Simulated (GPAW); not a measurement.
# InP (P6_3mc) in GPAW: notebook

Aim: see how the results for InP move with the level of theory and the settings. Levels: LDA, PBEsol+D3. Tasks: relaxation of cell and atoms.

Everything below comes from runs of GPAW 26.7.0. Logs are shortened: lines on timing, memory, paths and dates and some standing lists are left out, and cuts for length are marked. The log counts tension as positive stress, the text compression.

### Step 1. The crystal as given

Symmetry: P6_3mc, No. 186, hexagonal system. The conventional cell has a = 4.168 Å, b = 4.168 Å, c = 6.840 Å, α = 90.00°, β = 90.00°, γ = 120.00°. Around In (site symmetry 3m) lie 4 P at 2.55 to 2.56 Å. P (site symmetry 3m) is surrounded by 4 In at 2.55 to 2.56 Å.

Measurements of this composition are mostly on another form, of space group No. 216.

### Step 2. Relaxation of cell and atoms, LDA

Input file run.py:

```python
from ase.filters import FrechetCellFilter
from ase.io import read, write
from ase.optimize import BFGS
from gpaw import GPAW, PW

atoms = read('POSCAR')

calc = GPAW(mode=PW(600),
            xc='LDA',
            kpts={'size': (5, 5, 3), 'gamma': True},
            occupations={'name': 'fermi-dirac', 'width': 0.05},
            nbands=31,
            convergence={'density': 1e-06, 'energy': 1e-06, 'eigenstates': 1e-10},
            maxiter=150,
            txt='gpaw.txt')
atoms.calc = calc
opt = BFGS(FrechetCellFilter(atoms), trajectory='relax.traj', logfile='-')
done = opt.run(fmax=0.05, steps=60)
calc.write('gs.gpw')
write('result.traj', atoms)
print('Converged:', done)
print('Cell:', atoms.cell.cellpar().round(4))
print('Volume:', round(atoms.get_volume(), 4))
print(atoms.get_scaled_positions().round(5))
```

Input file POSCAR:

```
InP
1.0
    4.1681106533      0.0000000000      0.0000000000
   -2.0840553266      3.6096897115      0.0000000000
    0.0000000000      0.0000000000      6.8399900700
In P
2 2
Direct
    0.3333333333      0.6666666667      0.0001962500
    0.6666666667      0.3333333333      0.5001962500
    0.3333333333      0.6666666667      0.3748047500
    0.6666666667      0.3333333333      0.8748047500
```

Potentials or basis: the program's PAW data sets (release 1.2.1) made for this functional, pw.

On the command line:

```bash
OMP_NUM_THREADS=1 python run.py
```

gpaw.txt:

```text
__  _  _
 | _ |_)|_||  |
 |__||  | ||/\| - 26.7.0

Input parameters:
  mode=PW(ecut=600.0),
  convergence={'density': 1e-06, 'energy': 1e-06, 'eigenstates': 1e-10},
  kpts=MonkhorstPack(size=(5, 5, 3), gamma=True),
  maxiter=150,
  nbands=31,
  occupations=Occupations(name='fermi-dirac', width=0.05),
  xc=XC(name='LDA')

Diagonalizing LCAO Hamiltonian
Converting LCAO to pw mode

            P

            In
        P

        In

Atoms  # Å, Bohr magnetons
|   | symbol |         x |        y |        z |    initial magnetic moments |
|---|--------|-----------|----------|----------|-----------------------------|
| 0 |     In | -0.000000 | 2.406460 | 0.001342 | ( 0.0000,  0.0000,  0.0000) |
| 1 |     In |  2.084055 | 1.203230 | 3.421337 | ( 0.0000,  0.0000,  0.0000) |
| 2 |      P | -0.000000 | 2.406460 | 2.563661 | ( 0.0000,  0.0000,  0.0000) |
| 3 |      P |  2.084055 | 1.203230 | 5.983656 | ( 0.0000,  0.0000,  0.0000) |

Unit cell  # Å
| periodic |         x |        y |        z |  lengths |     angles |
|----------|-----------|----------|----------|----------|------------|
|      yes |  4.168111 | 0.000000 | 0.000000 | 4.168111 |  90.000000 |
|      yes | -2.084055 | 3.609690 | 0.000000 | 4.168111 |  90.000000 |
|      yes |  0.000000 | 0.000000 | 6.839990 | 6.839990 | 120.000000 |

Number of symmetries: 6
Symmetry operations  # r_c * U_cc + t_c -> r_c
|   | kind |            matrix            |
|---|------|------------------------------|
| 0 |  σ   |  1, 1, 0,  0,-1, 0,  0, 0, 1 |
| 1 |  E   |  1, 0, 0,  0, 1, 0,  0, 0, 1 |
| 2 |  C3  |  0, 1, 0, -1,-1, 0,  0, 0, 1 |
| 3 |  σ   |  0,-1, 0, -1, 0, 0,  0, 0, 1 |
| 4 |  σ   | -1, 0, 0,  1, 1, 0,  0, 0, 1 |
| 5 |  C3  | -1,-1, 0,  1, 0, 0,  0, 0, 1 |

BZ-sampling:
  Number of BZ points: 75
  Number of IBZ points: 12

  Monkhorst-Pack size: [5, 5, 3]
  Monkhorst-Pack shift: [0, 0, 0]

K-points  # in reciprocal-cell coordinates
|     |                                coordinates |     weight |
|-----|--------------------------------------------|------------|
|   0 | (  0.00000000,   0.00000000,   0.00000000) | 0.01333333 |
|   1 | (  0.00000000,   0.00000000,   0.33333333) | 0.02666667 |
|   2 | (  0.20000000,   0.00000000,  -0.33333333) | 0.08000000 |
|   3 | (  0.20000000,   0.00000000,   0.00000000) | 0.08000000 |
|   4 | (  0.20000000,   0.00000000,   0.33333333) | 0.08000000 |
|   5 | (  0.40000000,  -0.20000000,   0.00000000) | 0.08000000 |
|   6 | (  0.40000000,  -0.20000000,   0.33333333) | 0.16000000 |
|   7 | (  0.40000000,   0.00000000,  -0.33333333) | 0.08000000 |
|   8 | (  0.40000000,   0.00000000,   0.00000000) | 0.08000000 |
|   9 | (  0.40000000,   0.00000000,   0.33333333) | 0.08000000 |
| ... |                                            |            |
|  11 | (  0.40000000,   0.40000000,   0.33333333) | 0.16000000 |

Plane wave coefficients: 3441
Cutoff: 600.0 eV

Spin-components: 1 (collinear spins)
Bands:           31
Projectors:      22
Spin-degeneracy: 2
Datatype:        complex128
[... 136 lines left out ...]
|------------|---------------|-----------|
|          0 |        -9.721 |     2.000 |
|        ... |               |           |
|         10 |        -6.974 |     2.000 |
|         11 |        -5.276 |     2.000 |
|         12 |        -1.291 |     2.000 |
|         13 |         3.462 |     2.000 |
|         14 |         3.462 |     2.000 |
|         15 |         4.384 |     1.998 |
[... 8 lines left out ...]
|         24 |         9.805 |     0.000 |
|         25 |        11.892 |     0.000 |
|        ... |               |           |
|         30 |        13.999 |     0.000 |

Gap: 0.413 eV
Transition (v -> c):
  (s=0, k=0, n=17, [0.00, 0.00, 0.00]) -> (s=0, k=0, n=18, [0.00, 0.00, 0.00])
No difference between direct/indirect transitions

Stress tensor  # eV/Ang^3
|         x |         y |         z |
|-----------|-----------|-----------|
|  0.017623 | -0.000000 |  0.000000 |
| -0.000000 |  0.017623 | -0.000000 |
|  0.000000 | -0.000000 |  0.018262 |

Forces  # eV/Ang
|        x |        y |        z |
|----------|----------|----------|
| -0.00000 | -0.00000 |  0.00136 |  # In   0
| -0.00000 |  0.00000 |  0.00135 |  # In   1
|  0.00000 | -0.00000 | -0.00136 |  # P    2
| -0.00000 |  0.00000 | -0.00136 |  # P    3

Interpolating wave functions to new cell

            P

            In
        P

        In

Atoms  # Å, Bohr magnetons
|   | symbol |         x |        y |        z |    initial magnetic moments |
|---|--------|-----------|----------|----------|-----------------------------|
| 0 |     In | -0.000000 | 2.402566 | 0.001359 | ( 0.0000,  0.0000,  0.0000) |
| 1 |     In |  2.080683 | 1.201283 | 3.415620 | ( 0.0000,  0.0000,  0.0000) |
| 2 |      P | -0.000000 | 2.402566 | 2.559343 | ( 0.0000,  0.0000,  0.0000) |
| 3 |      P |  2.080683 | 1.201283 | 5.973604 | ( 0.0000,  0.0000,  0.0000) |

Unit cell  # Å
| periodic |         x |        y |        z |  lengths |     angles |
|----------|-----------|----------|----------|----------|------------|
|      yes |  4.161367 | 0.000000 | 0.000000 | 4.161367 |  90.000000 |
|      yes | -2.080683 | 3.603849 | 0.000000 | 4.161367 |  90.000000 |
|      yes |  0.000000 | 0.000000 | 6.828522 | 6.828522 | 120.000000 |

Number of symmetries: 6
Symmetry operations  # r_c * U_cc + t_c -> r_c
|   | kind |            matrix            |
|---|------|------------------------------|
| 0 |  σ   |  1, 1, 0,  0,-1, 0,  0, 0, 1 |
| 1 |  E   |  1, 0, 0,  0, 1, 0,  0, 0, 1 |
| 2 |  C3  |  0, 1, 0, -1,-1, 0,  0, 0, 1 |
| 3 |  σ   |  0,-1, 0, -1, 0, 0,  0, 0, 1 |
| 4 |  σ   | -1, 0, 0,  1, 1, 0,  0, 0, 1 |
| 5 |  C3  | -1,-1, 0,  1, 0, 0,  0, 0, 1 |

BZ-sampling:
  Number of BZ points: 75
  Number of IBZ points: 12

  Monkhorst-Pack size: [5, 5, 3]
  Monkhorst-Pack shift: [0, 0, 0]

K-points  # in reciprocal-cell coordinates
|     |                                coordinates |     weight |
|-----|--------------------------------------------|------------|
|   0 | (  0.00000000,   0.00000000,   0.00000000) | 0.01333333 |
|   1 | (  0.00000000,   0.00000000,   0.33333333) | 0.02666667 |
|   2 | (  0.20000000,   0.00000000,  -0.33333333) | 0.08000000 |
|   3 | (  0.20000000,   0.00000000,   0.00000000) | 0.08000000 |
|   4 | (  0.20000000,   0.00000000,   0.33333333) | 0.08000000 |
|   5 | (  0.40000000,  -0.20000000,   0.00000000) | 0.08000000 |
|   6 | (  0.40000000,  -0.20000000,   0.33333333) | 0.16000000 |
|   7 | (  0.40000000,   0.00000000,  -0.33333333) | 0.08000000 |
|   8 | (  0.40000000,   0.00000000,   0.00000000) | 0.08000000 |
|   9 | (  0.40000000,   0.00000000,   0.33333333) | 0.08000000 |
| ... |                                            |            |
|  11 | (  0.40000000,   0.40000000,   0.33333333) | 0.16000000 |

Plane wave coefficients: 3436
Cutoff: 600.0 eV

Spin-components: 1 (collinear spins)
Bands:           31
Projectors:      22
Spin-degeneracy: 2
Datatype:        complex128
[... 133 lines left out ...]
|------------|---------------|-----------|
|          0 |        -9.682 |     2.000 |
|        ... |               |           |
|         10 |        -6.956 |     2.000 |
|         11 |        -5.241 |     2.000 |
|         12 |        -1.265 |     2.000 |
|         13 |         3.506 |     2.000 |
|         14 |         3.506 |     2.000 |
|         15 |         4.434 |     1.998 |
[... 8 lines left out ...]
|         24 |         9.862 |     0.000 |
|         25 |        11.964 |     0.000 |
|        ... |               |           |
|         30 |        14.056 |     0.000 |

Gap: 0.440 eV
Transition (v -> c):
  (s=0, k=0, n=17, [0.00, 0.00, 0.00]) -> (s=0, k=0, n=18, [0.00, 0.00, 0.00])
No difference between direct/indirect transitions

Stress tensor  # eV/Ang^3
|         x |         y |         z |
|-----------|-----------|-----------|
|  0.015835 | -0.000000 | -0.000000 |
| -0.000000 |  0.015835 |  0.000000 |
| -0.000000 |  0.000000 |  0.016416 |

Forces  # eV/Ang
|        x |        y |        z |
|----------|----------|----------|
| -0.00000 | -0.00000 |  0.00173 |  # In   0
|  0.00000 |  0.00000 |  0.00172 |  # In   1
| -0.00000 |  0.00000 | -0.00173 |  # P    2
|  0.00000 |  0.00000 | -0.00172 |  # P    3

Interpolating wave functions to new cell

            P

            In
        P

        In

Atoms  # Å, Bohr magnetons
|   | symbol |         x |        y |        z |    initial magnetic moments |
|---|--------|-----------|----------|----------|-----------------------------|
| 0 |     In | -0.000000 | 2.369887 | 0.001569 | ( 0.0000,  0.0000,  0.0000) |
| 1 |     In |  2.052382 | 1.184943 | 3.367696 | ( 0.0000,  0.0000,  0.0000) |
| 2 |      P | -0.000000 | 2.369887 | 2.523033 | ( 0.0000,  0.0000,  0.0000) |
| 3 |      P |  2.052382 | 1.184943 | 5.889162 | ( 0.0000,  0.0000,  0.0000) |

Unit cell  # Å
| periodic |         x |         y |         z |  lengths |     angles |
|----------|-----------|-----------|-----------|----------|------------|
|      yes |  4.104764 |  0.000000 |  0.000000 | 4.104764 |  90.000000 |
|      yes | -2.052382 |  3.554830 | -0.000000 | 4.104764 |  90.000000 |
|      yes | -0.000000 | -0.000000 |  6.732256 | 6.732256 | 120.000000 |

Number of symmetries: 6
Symmetry operations  # r_c * U_cc + t_c -> r_c
|   | kind |            matrix            |
|---|------|------------------------------|
| 0 |  σ   |  1, 1, 0,  0,-1, 0,  0, 0, 1 |
| 1 |  E   |  1, 0, 0,  0, 1, 0,  0, 0, 1 |
| 2 |  C3  |  0, 1, 0, -1,-1, 0,  0, 0, 1 |
| 3 |  σ   |  0,-1, 0, -1, 0, 0,  0, 0, 1 |
| 4 |  σ   | -1, 0, 0,  1, 1, 0,  0, 0, 1 |
| 5 |  C3  | -1,-1, 0,  1, 0, 0,  0, 0, 1 |

BZ-sampling:
  Number of BZ points: 75
  Number of IBZ points: 12

  Monkhorst-Pack size: [5, 5, 3]
  Monkhorst-Pack shift: [0, 0, 0]

K-points  # in reciprocal-cell coordinates
|     |                                coordinates |     weight |
|-----|--------------------------------------------|------------|
|   0 | (  0.00000000,   0.00000000,   0.00000000) | 0.01333333 |
|   1 | (  0.00000000,   0.00000000,   0.33333333) | 0.02666667 |
|   2 | (  0.20000000,   0.00000000,  -0.33333333) | 0.08000000 |
|   3 | (  0.20000000,   0.00000000,   0.00000000) | 0.08000000 |
|   4 | (  0.20000000,   0.00000000,   0.33333333) | 0.08000000 |
|   5 | (  0.40000000,  -0.20000000,   0.00000000) | 0.08000000 |
|   6 | (  0.40000000,  -0.20000000,   0.33333333) | 0.16000000 |
|   7 | (  0.40000000,   0.00000000,  -0.33333333) | 0.08000000 |
|   8 | (  0.40000000,   0.00000000,   0.00000000) | 0.08000000 |
|   9 | (  0.40000000,   0.00000000,   0.33333333) | 0.08000000 |
| ... |                                            |            |
|  11 | (  0.40000000,   0.40000000,   0.33333333) | 0.16000000 |

Plane wave coefficients: 3297
Cutoff: 600.0 eV

Spin-components: 1 (collinear spins)
Bands:           31
Projectors:      22
Spin-degeneracy: 2
Datatype:        complex128
[... 135 lines left out ...]
|------------|---------------|-----------|
|          0 |        -9.348 |     2.000 |
|        ... |               |           |
|         10 |        -6.799 |     2.000 |
|         11 |        -4.940 |     2.000 |
|         12 |        -1.045 |     2.000 |
|         13 |         3.887 |     2.000 |
|         14 |         3.887 |     2.000 |
|         15 |         4.876 |     2.000 |
[... 8 lines left out ...]
|         24 |        10.357 |     0.000 |
|         25 |        12.576 |     0.000 |
|        ... |               |           |
|         30 |        14.548 |     0.000 |

Gap: 0.673 eV
Transition (v -> c):
  (s=0, k=0, n=17, [0.00, 0.00, 0.00]) -> (s=0, k=0, n=18, [0.00, 0.00, 0.00])
No difference between direct/indirect transitions

Stress tensor  # eV/Ang^3
|         x |         y |         z |
|-----------|-----------|-----------|
| -0.001093 |  0.000000 |  0.000000 |
|  0.000000 | -0.001093 |  0.000000 |
|  0.000000 |  0.000000 | -0.001201 |

Forces  # eV/Ang
|        x |        y |        z |
|----------|----------|----------|
|  0.00000 |  0.00000 |  0.00314 |  # In   0
|  0.00000 | -0.00000 |  0.00315 |  # In   1
| -0.00000 | -0.00000 | -0.00315 |  # P    2
| -0.00000 | -0.00000 | -0.00315 |  # P    3

# Writing to gs.gpw (mode='')
```

Wall time 61 s (1 thread of Arm Neoverse V2, shared host); peak memory 0.22 GiB.

Results:

* Free energy: -19.7617 eV
* Relaxed volume: 24.56 Å³/atom
* Relaxed cell: a = 4.105 Å, b = 4.105 Å, c = 6.732 Å, α = 90.00°, β = 90.00°, γ = 120.00°
* Space group after relaxing (to 0.05 Å): P6_3mc (No. 186)
* Energy gained by relaxing: 10.0 meV/atom
* Ionic steps: 3
* Pressure after relaxing: 0.2 GPa
* Largest force after relaxing: 0.003 eV/Å
* Band gap on the k mesh: 0.67 eV, direct

Forces on the atoms (eV/Å):
```
In   0.000  0.000  0.003
In   0.000  0.000  0.003
P    0.000  0.000 -0.003
P    0.000  0.000 -0.003
```

Step by step:
```
step  energy change (eV)  largest force (eV/Å)  pressure (GPa)  volume (Å³)
   1              0.0000                0.0014           -2.86       102.91
   2             -0.0085                0.0017           -2.57       102.41
   3             -0.0400                0.0032            0.18        98.24
```

Final structure:
```
In P
1.0
     4.10476    0.00000    0.00000
    -2.05238    3.55483    0.00000
     0.00000    0.00000    6.73226
In P
2 2
Direct
  0.33333 0.66667 0.00023
  0.66667 0.33333 0.50023
  0.33333 0.66667 0.37477
  0.66667 0.33333 0.87477
```

Caveat: the real-space grid changes only in steps as the cell moves; spin-orbit coupling is left out, which moves the levels of the heavy elements. As with any semilocal functional, this LDA gap is likely too small.

### Step 3. Relaxation of cell and atoms, PBEsol+D3

Input file run.py:

```python
from ase import Atoms
from ase.calculators.mixing import SumCalculator
from ase.filters import FrechetCellFilter
from ase.io import write
from ase.optimize import BFGS
from dftd3.ase import DFTD3
from gpaw import GPAW, PW, setup_paths

setup_paths.insert(0, '.')

atoms = Atoms(['In', 'In', 'P', 'P'],
              cell=[[4.1681106533, 0.0, 0.0],
                    [-2.0840553266, 3.6096897115, 0.0],
                    [0.0, 0.0, 6.83999007]],
              scaled_positions=[[0.3333333333, 0.6666666667, 0.00019625],
                                [0.6666666667, 0.3333333333, 0.50019625],
                                [0.3333333333, 0.6666666667, 0.37480475],
                                [0.6666666667, 0.3333333333, 0.87480475]],
              pbc=True)

calc = GPAW(mode=PW(600),
            xc='PBEsol',
            kpts={'size': (5, 5, 3), 'gamma': True},
            occupations={'name': 'fermi-dirac', 'width': 0.05},
            nbands=31,
            convergence={'density': 1e-05, 'energy': 1e-05},
            maxiter=150,
            txt='gpaw.txt')
atoms.calc = SumCalculator([calc, DFTD3(method='pbesol', damping='d3zero')])
opt = BFGS(FrechetCellFilter(atoms), trajectory='relax.traj', logfile='-')
done = opt.run(fmax=0.05, steps=100)
calc.write('gs.gpw')
write('result.traj', atoms)
print('Converged:', done)
print('Cell:', atoms.cell.cellpar().round(4))
print('Volume:', round(atoms.get_volume(), 4))
print(atoms.get_scaled_positions().round(5))
```

Potentials or basis: PAW data sets generated in the run's folder for this functional, pw.

On the command line:

```bash
gpaw-setup -f PBEsol In P
OMP_NUM_THREADS=1 python run.py
```

Wall time 52 s (1 thread of Arm Neoverse V2, shared host); peak memory 0.23 GiB.

Results (log left out):

```
Free energy                            : -19.3352 eV
Relaxed volume                         : 24.83 Å³/atom
Relaxed cell                           : a = 4.120 Å, b = 4.120 Å, c = 6.757 Å, α = 90.00°, β = 90.00°, γ = 120.00°
Space group after relaxing (to 0.05 Å) : P6_3mc (No. 186)
Energy gained by relaxing              : 5.9 meV/atom
Ionic steps                            : 3
Pressure after relaxing                : 0.1 GPa
Band gap on the k mesh                 : 0.75 eV, direct
Dispersion energy per atom             : -0.160 eV
```

Stress tensor (GPa, compression positive):
```
0.08 0.00 0.00
0.00 0.08 0.00
0.00 0.00 0.17
```

Step by step:
| step | energy change (eV) | largest force (eV/Å) | pressure (GPa) | volume (Å³) |
| --- | --- | --- | --- | --- |
| 1 | 0.0000 | 0.0061 | -2.20 | 102.91 |
| 2 | -0.0050 | 0.0056 | -1.97 | 102.52 |
| 3 | -0.0235 | 0.0020 | 0.11 | 99.32 |

Final structure:
```yaml
crystal:
  lattice:
    - [4.11997, 0.00000, 0.00000]
    - [-2.05999, 3.56800, 0.00000]
    - [0.00000, 0.00000, 6.75654]
  atoms:
    - { symbol: In, position: [0.33333, 0.66667, 0.00032] }
    - { symbol: In, position: [0.66667, 0.33333, 0.50030] }
    - { symbol: P, position: [0.33333, 0.66667, 0.37468] }
    - { symbol: P, position: [0.66667, 0.33333, 0.87470] }
```

Levels at points of the mesh, in eV from the valence-band top:
```csv
k point,band 15,band 16,band 17,band 18,band 19,band 20,band 21,band 22
"(0.00, 0.00, 0.00)",-1.09,-0.12,0.00,0.00,0.75,1.16,3.83,3.83
```

Caveat: the real-space grid changes only in steps as the cell moves; spin-orbit coupling is left out, which moves the levels of the heavy elements. As with any semilocal functional, this PBEsol gap is likely too small.
